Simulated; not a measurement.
Crystal: FeSi2 (Linzhiite).

```
Fe Si
1.0
     2.68400    0.00000    0.00000
     0.00000    2.68400    0.00000
     0.00000    0.00000    5.12800
Fe Si
1 2
Direct
  0.00000 0.00000 0.00000
  0.50000 0.50000 0.73000
  0.50000 0.50000 0.27000
```

Program: an electronic-structure code. Alike in all runs: task density of states; level PBEsol+U; potentials or basis all-electron LAPW, scalar-relativistic; spin collinear, ferromagnetic start; cell as given; k mesh 10 × 10 × 5; cutoff (eV) 264; smearing fermi-dirac 0.05 eV; basis error allowed 0.002 eV/atom.

Problem. Order these runs on this cell by their pressure, lowest first.
A. U Fe d U = 4 eV
B. U Fe d U = 6 eV
C. U Fe d U = 2 eV
D. U Fe d U = 8 eV

Solution. C (-2.6 GPa), A (6.2 GPa), B (17.8 GPa), D (26.3 GPa).

Caveats: the magnetic state may not be the lowest; U is the effective U less J, on atomic orbitals that reach past the spheres; the U is typed as a test and isn't derived for this compound; forces of over 1 eV/Å show positions far from the minimum, so gaps and moduli don't describe the material at rest (some runs); the starting moments weren't kept (some runs).

Timing: 4 timed runs behind this (inputs of 3 atoms) took 15 s to 3.4 min of wall time each, on 4 threads of Arm Neoverse V2. Launch command: `dft run input.yaml --threads 4 --pin off --max-ram 12288MiB --backend cpu --events-out ev --progress --plain --runs-dir out`. The hosts were shared with other jobs. The program was a development build.
